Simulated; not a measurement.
# Convergence study of FeSe2, part 2 of 2

Aim: run FeSe2 with the default SCF settings, then change one group of settings at a time and see what moves: the number of iterations, the state or the numbers. FeSe$_{2}$ is taken in its deposited structure (space group Pnnm), 6 atoms in the cell. Source: COD entry 9012125.

DFT PBE, PAW, plane waves, scalar-relativistic.

## 4. Cutoff 120 eV

input.yaml reads:

```yaml
crystal:
  lattice:
    - [4.804, 0.0, 0.0]
    - [0.0, 5.784, 0.0]
    - [0.0, 0.0, 3.586]
  atoms:
    - { symbol: Fe, position: [0.0, 0.0, 0.0], spin: 4.0 }
    - { symbol: Fe, position: [0.5, 0.5, 0.5], spin: 4.0 }
    - { symbol: Se, position: [0.2134, 0.369, 0.0] }
    - { symbol: Se, position: [0.7866, 0.631, 0.0] }
    - { symbol: Se, position: [0.7134, 0.131, 0.5] }
    - { symbol: Se, position: [0.2866, 0.869, 0.5] }
magnetization:
  spin_polarized: true
hamiltonian:
  xc: pbe
  pseudopotentials: { kind: paw }
basis:
  ecutwfc: 120
kpoints:
  mp_grid: { grid: [5, 4, 6] }
scf:
  occupations: { method: fermi_dirac, width: 0.02 }
  lower_state_search: "off"
  max_iter: 70
output:
  forces: true
  stress: true
```

On the command line:

```sh
$ dft run input.yaml --threads 2 --pin off --max-ram 5120MiB --backend cpu --events-out ev --progress --plain --runs-dir out
```

The log of the run (excerpt; [...] marks lines left out):

```text
Warning: basis.ecutwfc = 120 eV is below the records' recommended 420 eV, and the density's cutoff is lower with it unless basis.ecutrho_ratio is high enough to keep the records' density cutoff: compare with a run at a higher cutoff
[... 10 lines as in an earlier run ...]
Basis set: ecut = 120 eV, 297 PW (Γ), exchange–correlation on 36×48×30 points (8 copies of the dense FFT grid, shifted against one another)
[... 11 lines as in an earlier run ...]
Starting moments: Σ|m| = 8 μB on 2 of 6 sites
[... 2 lines as in an earlier run ...]
SCF iter   1: F=—  HF=-30453.181462 eV  |F-HF|=—  |Δ(HF+E_count)|=         —  Δρ=6.43e-1 (↑6.43e-1 ↓2.54e-1)  dr2=5.89e2  dr2_m=3.90e1  M=1.277 μB ∫|m|=1.376 μB  β_m=0.30  ethr=3.10e-3  ⟨swp⟩=6.1  Hψ=15339  notcnv=0  defer=4
[...]
[... 1 line as in an earlier run ...]
[...]
[... 1 line as in an earlier run ...]
[...]
SCF iter  20: F=-30189.513878 eV  HF=-30189.513878 eV  |F-HF|=4.73e-11  |Δ(HF+E_count)|=   2.21e-9  Δρ=3.28e-7 (↑3.28e-7 ↓3.03e-7)  dr2=3.16e-10  dr2_m=1.64e-11  M=0.000 μB ∫|m|=0.000 μB  ethr=5.87e-12  ⟨swp⟩=1.0  Hψ=10790  notcnv=0
[...]
WARN: the starting moments were not kept: the SCF closed with an absolute magnetisation of 1.5e-5 μB, where they sum to 8 μB in size (2 sites). That is at most 0.1 of that sum. Measured as dr2_m measures the in/out step, that magnetisation stands 5.4e-11 eV from none, at or under the [...]
SCF converged after 20 iterations
Magnetization: 0.0000 μB (48.0000 up, 48.0000 down)
Absolute magnetization: 0.0000 μB (∫|ρ↑−ρ↓|, with the PAW one-centre terms)
Spin contamination: 0.0000 ħ² per cell (⟨S²⟩ above its minimum at these occupations)
Per-site moments (μB) at R_I (Å): [(4.918850080346019e-6, 0.9766934136047516), (4.918850080469092e-6, 0.9766934136047514), (3.5330416395276885e-7, 0.9766934136047516), (3.533041642285947e-7, 0.9766934136047516), (3.533041641604623e-7, 0.9766934136047516), (3.533041639154601e-7, 0.9766934136047514)]
Free energy (F): -30189.513878 eV
[...]
E sigma→0 (E₀):  -30189.510390 eV
Entropy (-TS):   -0.006976 eV (-1.163 meV/atom)
Fermi energy:    13.617294 eV
[...]
--- Forces (eV/Å), atoms counted from 1 ---
  atom   1  Fe    -0.00000000     0.00000000     0.00000000
  atom   2  Fe     0.00000000    -0.00000000     0.00000000
  atom   3  Se    -1.98352153     5.76707992     0.00000000
  atom   4  Se     1.98352153    -5.76707992    -0.00000000
  atom   5  Se    -1.98352153    -5.76707992    -0.00000000
  atom   6  Se     1.98352153     5.76707992     0.00000000
[...]
--- Stress (GPa, compression-positive) ---
      -36.893983       0.000000       0.000000
        0.000000      -0.295182      -0.000000
        0.000000      -0.000000     -11.331831
  P = ⅓ Tr σ = -16.1737 GPa (-161.737 kbar)
```

It took 5.1 s on 2 threads of Arm Neoverse V2, shared host; peak memory 0.35 GiB.

20 iterations, as in the default run; free energy shifted by +108317 meV/atom, so these numbers say nothing of the material, forces change by up to 6.258 eV/Å, pressure -16.2 GPa against 0.2.

This setting is poor on purpose, so its numbers aren't to be taken as properties of the material.

## 5. Methfessel–Paxton smearing, width 0.15 eV

Changes to input.yaml since step 4:

```diff
@@ -18,3 +18,3 @@
 basis:
-  ecutwfc: 120
+  ecutwfc: 420
 kpoints:
@@ -22,3 +22,3 @@
 scf:
-  occupations: { method: fermi_dirac, width: 0.02 }
+  occupations: { method: methfessel_paxton, width: 0.15 }
   lower_state_search: "off"
```

On the command line:

```sh
$ dft run input.yaml --threads 2 --pin off --max-ram 5120MiB --backend cpu --events-out ev --progress --plain --runs-dir out
```

The log of the run (excerpt; [...] marks lines left out):

```text
[... 22 lines as in an earlier run ...]
Starting moments: Σ|m| = 8 μB on 2 of 6 sites
[... 2 lines as in an earlier run ...]
SCF iter   1: F=—  HF=-30845.848309 eV  |F-HF|=—  |Δ(HF+E_count)|=         —  Δρ=2.80e-1 (↑4.66e-2 ↓2.80e-1)  dr2=9.03e1  dr2_m=2.04e1  M=1.254 μB ∫|m|=2.647 μB  β_m=0.30  ethr=3.10e-3  ⟨swp⟩=5.6  Hψ=15517  notcnv=0  defer=53
[...]
[... 1 line as in an earlier run ...]
[...]
[... 1 line as in an earlier run ...]
[...]
SCF iter  19: F=-30839.415795 eV  HF=-30839.415795 eV  |F-HF|=7.92e-9  |Δ(HF+E_count)|=  8.69e-10  S|Δr|=    0.00e0  Δρ=1.81e-6 (↑1.57e-6 ↓1.81e-6)  dr2=9.73e-9  dr2_m=5.40e-11  M=0.000 μB ∫|m|=0.000 μB  ethr=6.57e-11  ⟨swp⟩=2.6  Hψ=13738  notcnv=0
WARN: the starting moments were not kept: the SCF closed with an absolute magnetisation of 1.3e-5 μB, where they sum to 8 μB in size (2 sites). That is at most 0.1 of that sum. Measured as dr2_m measures the in/out step, that magnetisation stands 4.0e-11 eV from none, at or under the [...]
Free energy (F): -30839.415795 eV
[...]
E sigma→0 (E₀):  -30839.416189 eV
Entropy (-TS):   0.001574 eV (0.262 meV/atom)
Fermi energy:    13.778167 eV
Step filling:    the computed levels leave a gap of 0.3233 eV = 2.2 smearing widths at the electron count; against every level under it full and every level over it empty, smearing changes F+E_penalty+E_count by +0.349 meV and its σ→0 estimate by -0.045 meV
[...]
--- Forces (eV/Å), atoms counted from 1 ---
  atom   1  Fe    -0.00000000     0.00000000     0.00000000
  atom   2  Fe     0.00000000     0.00000000     0.00000000
  atom   3  Se     0.24932567    -0.07808612    -0.00000000
  atom   4  Se    -0.24932567     0.07808612     0.00000000
  atom   5  Se     0.24932567     0.07808612     0.00000000
  atom   6  Se    -0.24932567    -0.07808612    -0.00000000
[...]
--- Stress (GPa, compression-positive) ---
        0.257505      -0.000000      -0.000000
       -0.000000      -0.004954       0.000000
       -0.000000       0.000000       0.197459
  P = ⅓ Tr σ = 0.1500 GPa (1.500 kbar)
```

Run time: 19 s. Hardware: 2 threads of Arm Neoverse V2, shared host; peak memory 0.59 GiB.

19 iterations against 20; free energy shifted by +0.1 meV/atom, zero-width estimate unchanged, forces change by up to 0.001 eV/Å.

## 6. MSR1 mixing, preconditioner LDOS

Changes to input.yaml since step 5:

```diff
@@ -22,5 +22,7 @@
 scf:
-  occupations: { method: methfessel_paxton, width: 0.15 }
+  occupations: { method: fermi_dirac, width: 0.02 }
   lower_state_search: "off"
+  algorithm: density_mixing
   max_iter: 70
+  mixing: { algorithm: msr1, preconditioner: ldos }
 output:
```

On the command line:

```sh
$ dft run input.yaml --threads 2 --pin off --max-ram 5120MiB --backend cpu --events-out ev --progress --plain --runs-dir out
```

The log of the run (excerpt; [...] marks lines left out):

```text
[... 22 lines as in an earlier run ...]
Starting moments: Σ|m| = 8 μB on 2 of 6 sites
[... 3 lines as in an earlier run ...]
SCF iter   1: F=—  HF=-30845.848729 eV  |F-HF|=—  |Δ(HF+E_count)|=         —  Δρ=2.80e-1 (↑4.66e-2 ↓2.80e-1)  dr2=9.01e1  dr2_m=2.04e1  M=1.264 μB ∫|m|=2.646 μB  β_m=0.30  ethr=3.10e-3  ⟨swp⟩=5.9  Hψ=15865  notcnv=0  defer=13
[...]
[... 1 line as in an earlier run ...]
[...]
SCF iter  16: F=-30839.416144 eV  HF=-30839.416144 eV  |F-HF|=3.13e-10  |Δ(HF+E_count)|=  2.55e-11  Δρ=4.40e-7 (↑4.40e-7 ↓3.49e-7)  dr2=3.39e-10  dr2_m=2.06e-11  M=0.000 μB ∫|m|=0.000 μB  ethr=1.56e-12  ⟨swp⟩=1.0  Hψ=9358  notcnv=0
WARN: the starting moments were not kept: the SCF closed with an absolute magnetisation of 5.3e-6 μB, where they sum to 8 μB in size (2 sites). That is at most 0.1 of that sum. Measured as dr2_m measures the in/out step, that magnetisation stands 6.1e-12 eV from none, at or under the [...]
SCF converged after 16 iterations
Magnetization: 0.0000 μB (48.0000 up, 48.0000 down)
Absolute magnetization: 0.0000 μB (∫|ρ↑−ρ↓|, with the PAW one-centre terms)
Spin contamination: 0.0000 ħ² per cell (⟨S²⟩ above its minimum at these occupations)
Per-site moments (μB) at R_I (Å): [(1.285369800871912e-7, 0.9766934136047516), (1.2853698013115354e-7, 0.9766934136047514), (5.359388606465546e-8, 0.9766934136047516), (5.359388591589364e-8, 0.9766934136047516), (5.359388592819535e-8, 0.9766934136047516), (5.359388583527331e-8, 0.9766934136047514)]
Free energy (F): -30839.416144 eV
[...]
E sigma→0 (E₀):  -30839.416143 eV
Entropy (-TS):   -0.000004 eV (-0.001 meV/atom)
Fermi energy:    13.767199 eV
[... 28 lines left out: energy terms, forces, stress ...]
```

It took 18 s on 2 threads of Arm Neoverse V2, shared host; peak memory 0.59 GiB.

16 iterations against 20; the same free energy.

## 7. Cutoff 600 eV

Changes to input.yaml since step 6:

```diff
@@ -18,3 +18,3 @@
 basis:
-  ecutwfc: 420
+  ecutwfc: 600
 kpoints:
@@ -24,5 +24,2 @@
   lower_state_search: "off"
-  algorithm: density_mixing
-  max_iter: 70
-  mixing: { algorithm: msr1, preconditioner: ldos }
 output:
```

On the command line:

```sh
$ dft run input.yaml --threads 2 --pin off --max-ram 5120MiB --backend cpu --events-out ev --progress --plain --runs-dir out
```

The log of the run (excerpt; [...] marks lines left out):

```text
[... 10 lines as in an earlier run ...]
Basis set: ecut = 600 eV, 3335 PW (Γ), exchange–correlation on 80×96×60 points (8 copies of the dense FFT grid, shifted against one another)
[... 11 lines as in an earlier run ...]
Starting moments: Σ|m| = 8 μB on 2 of 6 sites
[... 2 lines as in an earlier run ...]
SCF iter   1: F=—  HF=-30845.861578 eV  |F-HF|=—  |Δ(HF+E_count)|=         —  Δρ=2.80e-1 (↑4.65e-2 ↓2.80e-1)  dr2=9.03e1  dr2_m=2.04e1  M=1.264 μB ∫|m|=2.646 μB  β_m=0.30  ethr=3.10e-3  ⟨swp⟩=5.8  Hψ=15581  notcnv=0  defer=11
[...]
[... 1 line as in an earlier run ...]
[...]
[... 1 line as in an earlier run ...]
[...]
SCF iter  19: F=-30839.425144 eV  HF=-30839.425144 eV  |F-HF|=2.93e-9  |Δ(HF+E_count)|=   2.09e-9  Δρ=1.00e-6 (↑9.99e-7 ↓1.00e-6)  dr2=3.93e-9  dr2_m=3.27e-11  M=-0.000 μB ∫|m|=0.000 μB  ethr=3.98e-11  ⟨swp⟩=2.0  Hψ=12260  notcnv=0
[...]
WARN: the starting moments were not kept: the SCF closed with an absolute magnetisation of 7.2e-6 μB, where they sum to 8 μB in size (2 sites). That is at most 0.1 of that sum. Measured as dr2_m measures the in/out step, that magnetisation stands 1.1e-11 eV from none, at or under the [...]
Absolute magnetization: 0.0000 μB (∫|ρ↑−ρ↓|, with the PAW one-centre terms)
Spin contamination: 0.0000 ħ² per cell (⟨S²⟩ above its minimum at these occupations)
Per-site moments (μB) at R_I (Å): [(-3.330581914587622e-7, 0.9766934136047516), (-3.330581913870121e-7, 0.9766934136047514), (1.4904028606243268e-7, 0.9766934136047516), (1.4904028597659547e-7, 0.9766934136047516), (1.4904028597147261e-7, 0.9766934136047516), (1.4904028616109192e-7, [...]
Free energy (F): -30839.425144 eV
[...]
E sigma→0 (E₀):  -30839.425142 eV
Entropy (-TS):   -0.000004 eV (-0.001 meV/atom)
Fermi energy:    13.766311 eV
[...]
--- Forces (eV/Å), atoms counted from 1 ---
  atom   1  Fe     0.00000000     0.00000000     0.00000000
  atom   2  Fe     0.00000000     0.00000000     0.00000000
  atom   3  Se     0.24809617    -0.07882295    -0.00000000
  atom   4  Se    -0.24809617     0.07882295     0.00000000
  atom   5  Se     0.24809617     0.07882295     0.00000000
  atom   6  Se    -0.24809617    -0.07882295    -0.00000000
[...]
--- Stress (GPa, compression-positive) ---
        0.272309      -0.000000      -0.000000
       -0.000000      -0.002321       0.000000
       -0.000000       0.000000       0.195923
  P = ⅓ Tr σ = 0.1553 GPa (1.553 kbar)
```

Wall time 33 s (2 threads of Arm Neoverse V2, shared host); peak memory 0.79 GiB.

It takes 19 iterations (default 20). Against the default run: free energy shifted by -1.5 meV/atom.

## 8. Broyden, β 0.5, history 8, no preconditioner

Changes to input.yaml since step 7:

```diff
@@ -18,3 +18,3 @@
 basis:
-  ecutwfc: 600
+  ecutwfc: 420
 kpoints:
@@ -24,2 +24,5 @@
   lower_state_search: "off"
+  algorithm: density_mixing
+  max_iter: 70
+  mixing: { algorithm: broyden, ndim: 8, beta: 0.5, preconditioner: none }
 output:
```

On the command line:

```sh
$ dft run input.yaml --threads 2 --pin off --max-ram 5120MiB --backend cpu --events-out ev --progress --plain --runs-dir out
```

The log of the run (excerpt; [...] marks lines left out):

```text
[... 22 lines as in an earlier run ...]
Starting moments: Σ|m| = 8 μB on 2 of 6 sites
[... 2 lines as in an earlier run ...]
SCF iter   1: F=—  HF=-30845.848729 eV  |F-HF|=—  |Δ(HF+E_count)|=         —  Δρ=2.80e-1 (↑4.66e-2 ↓2.80e-1)  dr2=9.01e1  dr2_m=2.04e1  M=1.264 μB ∫|m|=2.646 μB  β_m=0.50  ethr=3.10e-3  ⟨swp⟩=5.9  Hψ=15865  notcnv=0  defer=13
[...]
[... 1 line as in an earlier run ...]
[...]
SCF iter  25: F=-30839.416144 eV  HF=-30839.416144 eV  |F-HF|=1.31e-10  |Δ(HF+E_count)|=   3.31e-9  Δρ=2.37e-7 (↑2.33e-7 ↓2.37e-7)  dr2=1.87e-12  dr2_m=4.85e-11  M=-0.000 μB ∫|m|=0.000 μB  ethr=1.00e-12  ⟨swp⟩=1.0  Hψ=12175  notcnv=0
WARN: the starting moments were not kept: the SCF closed with an absolute magnetisation of 1.8e-5 μB, where they sum to 8 μB in size (2 sites). That is at most 0.1 of that sum. Measured as dr2_m measures the in/out step, that magnetisation stands 9.3e-11 eV from none, at or under the [...]
[... 1 line as in an earlier run ...]
SCF converged after 25 iterations
Magnetization: -0.0000 μB (48.0000 up, 48.0000 down)
Absolute magnetization: 0.0000 μB (∫|ρ↑−ρ↓|, with the PAW one-centre terms)
Spin contamination: 0.0000 ħ² per cell (⟨S²⟩ above its minimum at these occupations)
Per-site moments (μB) at R_I (Å): [(-4.352849909876043e-6, 0.9766934136047516), (-4.352849909802931e-6, 0.9766934136047514), (9.429435427149553e-7, 0.9766934136047516), (9.429435428816097e-7, 0.9766934136047516), (9.429435428838394e-7, 0.9766934136047516), (9.429435428965004e-7, [...]
Free energy (F): -30839.416144 eV
[...]
E sigma→0 (E₀):  -30839.416143 eV
Entropy (-TS):   -0.000004 eV (-0.001 meV/atom)
Fermi energy:    13.767194 eV
[... 28 lines left out: energy terms, forces, stress ...]
```

Wall time 31 s (2 threads of Arm Neoverse V2, shared host); peak memory 0.59 GiB.

25 iterations against 20; the same free energy.

## 9. Broyden, β 0.3, preconditioner local Kerker

Changes to input.yaml since step 8:

```diff
@@ -26,3 +26,3 @@
   max_iter: 70
-  mixing: { algorithm: broyden, ndim: 8, beta: 0.5, preconditioner: none }
+  mixing: { algorithm: broyden, beta: 0.3, preconditioner: local_kerker }
 output:
```

On the command line:

```sh
$ dft run input.yaml --threads 2 --pin off --max-ram 5120MiB --backend cpu --events-out ev --progress --plain --runs-dir out
```

The log of the run (excerpt; [...] marks lines left out):

```text
[... 22 lines as in an earlier run ...]
Starting moments: Σ|m| = 8 μB on 2 of 6 sites
[... 2 lines as in an earlier run ...]
spin=Collinear: local-Kerker preconditioning applied to the charge; magnetization (m = ρ↑ − ρ↓) channel mixes plain (no charge-response kernel on spin).
SCF iter   1: F=—  HF=-30845.848729 eV  |F-HF|=—  |Δ(HF+E_count)|=         —  Δρ=2.80e-1 (↑4.66e-2 ↓2.80e-1)  dr2=9.01e1  dr2_m=2.04e1  M=1.264 μB ∫|m|=2.646 μB  β_m=0.30  ethr=3.10e-3  ⟨swp⟩=5.9  Hψ=15865  notcnv=0  defer=13
[...]
[... 1 line as in an earlier run ...]
[...]
SCF iter  26: F=-30839.416144 eV  HF=-30839.416144 eV  |F-HF|=3.75e-10  |Δ(HF+E_count)|=   1.04e-9  Δρ=1.67e-7 (↑1.67e-7 ↓1.48e-7)  dr2=2.10e-11  dr2_m=9.03e-12  M=0.000 μB ∫|m|=0.000 μB  ethr=1.00e-12  ⟨swp⟩=1.0  Hψ=12176  notcnv=0
WARN: the starting moments were not kept: the SCF closed with an absolute magnetisation of 2.8e-5 μB, where they sum to 8 μB in size (2 sites). That is at most 0.1 of that sum. Measured as dr2_m measures the in/out step, that magnetisation stands 2.1e-10 eV from none, at or under the [...]
[... 1 line as in an earlier run ...]
SCF converged after 26 iterations
Magnetization: 0.0000 μB (48.0000 up, 48.0000 down)
Absolute magnetization: 0.0000 μB (∫|ρ↑−ρ↓|, with the PAW one-centre terms)
Spin contamination: 0.0000 ħ² per cell (⟨S²⟩ above its minimum at these occupations)
Per-site moments (μB) at R_I (Å): [(6.735052989802069e-6, 0.9766934136047516), (6.735052989847043e-6, 0.9766934136047514), (-1.6233414513924813e-6, 0.9766934136047516), (-1.6233414513433917e-6, 0.9766934136047516), (-1.6233414515204678e-6, 0.9766934136047516), (-1.6233414513488953e-6, [...]
Free energy (F): -30839.416144 eV
[...]
E sigma→0 (E₀):  -30839.416143 eV
Entropy (-TS):   -0.000004 eV (-0.001 meV/atom)
Fermi energy:    13.767194 eV
[... 28 lines left out: energy terms, forces, stress ...]
```

Run time: 32 s. Hardware: 2 threads of Arm Neoverse V2, shared host; peak memory 0.59 GiB.

Compared with step 2: the same free energy; 26 iterations in place of 20.

## 10. The runs side by side

```tsv
step	settings	iterations	time	against the default run
2	default SCF settings	20	24 s	reference
3	Broyden, β 0.5, preconditioner LDOS	20	24 s	the same free energy
4	cutoff 120 eV	20	5.1 s	free energy shifted by +108317 meV/atom, so these numbers say nothing of the material, forces change by up to 6.258 eV/Å, pressure -16.2 GPa against 0.2
5	Methfessel–Paxton smearing, width 0.15 eV	19	19 s	free energy shifted by +0.1 meV/atom, zero-width estimate unchanged, forces change by up to 0.001 eV/Å
6	MSR1 mixing, preconditioner LDOS	16	18 s	the same free energy
7	cutoff 600 eV	19	33 s	free energy shifted by -1.5 meV/atom
8	Broyden, β 0.5, history 8, no preconditioner	25	31 s	the same free energy
9	Broyden, β 0.3, preconditioner local Kerker	26	32 s	the same free energy
```

Decimal logarithm of the largest residual (eV) by iteration, counted through all cycles of a run:

| iteration | step 2 | step 3 | step 4 | step 5 | step 6 | step 7 | step 8 | step 9 |
| --- | --- | --- | --- | --- | --- | --- | --- | --- |
| 1 | 2.0 | 2.0 | 2.8 | 2.0 | 2.0 | 2.0 | 2.0 | 2.0 |
| 2 | 1.1 | 0.8 | 2.3 | 1.1 | 1.4 | 1.1 | 2.8 | 1.3 |
| 3 | 0.8 | 0.6 | 1.6 | 0.8 | 1.1 | 0.8 | 1.2 | 0.7 |
| 4 | 0.6 | -0.4 | 1.2 | 0.6 | 0.1 | 0.6 | 2.4 | 0.2 |
| 5 | 0.7 | -0.5 | -0.3 | 0.7 | 0.0 | 0.3 | 0.5 | -0.5 |
| 6 | 0.0 | -0.5 | -1.3 | 0.0 | -0.1 | 0.0 | -0.6 | -0.6 |
| 8 | -0.1 | -1.2 | -2.3 | -0.1 | -2.9 | -0.1 | -0.5 | -0.9 |
| 10 | -0.6 | -2.0 | -3.1 | -0.6 | -4.1 | -1.4 | -0.5 | -1.3 |
| 12 | -2.1 | -3.8 | -4.0 | -2.1 | -6.7 | -3.0 | -2.2 | -1.6 |
| 15 | -4.7 | -7.0 | -5.2 | -4.7 | -8.8 | -5.6 | -1.3 | -2.1 |
| 17 | -5.8 | -7.5 | -6.6 | -6.5 | - | -7.0 | -3.1 | -5.0 |
| 19 | -6.8 | -9.3 | -8.2 | -8.0 | - | -8.4 | -4.8 | -6.4 |
| 21 | - | - | - | - | - | - | -7.8 | -7.9 |
| 24 | - | - | - | - | - | - | -9.4 | -9.7 |
| 26 | - | - | - | - | - | - | - | -10.7 |

## 11. Results

The summary covers parts 1 to 2.

```
                                                              quantity                                                        value
                                                           default run  20 iterations, non-magnetic, a gap of 0.32 eV on the k-mesh
                  fewest iterations to that state among the runs shown                        16 (MSR1 mixing, preconditioner LDOS)
                                                 most iterations to it             26 (Broyden, β 0.3, preconditioner local Kerker)
           runs that end in another state, among changes of path alone                                                            0
largest shift of the free energy by occupations, cutoff, mesh or field                             +108317 meV/atom (cutoff 120 eV)
```

5 runs solve the same problem and reach the default's state, in 16 to 26 iterations: there the settings change the path, not the answer. Occupations, cutoff, mesh and fields change the problem that is solved, not just the path; the largest shift here is that of “cutoff 120 eV”. Other settings tried on this cell gave no result: linear mixing, β 0.4, Kerker (not converged after 70 iterations, cycles); linear mixing, β 0.2, no preconditioner (not converged after 70 iterations, cycles); 2 bands beyond the filled ones (input refused). Counts include iterations that the program adds to test a close, so a difference of one or two ranks nothing. The starting density is a sum of atomic densities.
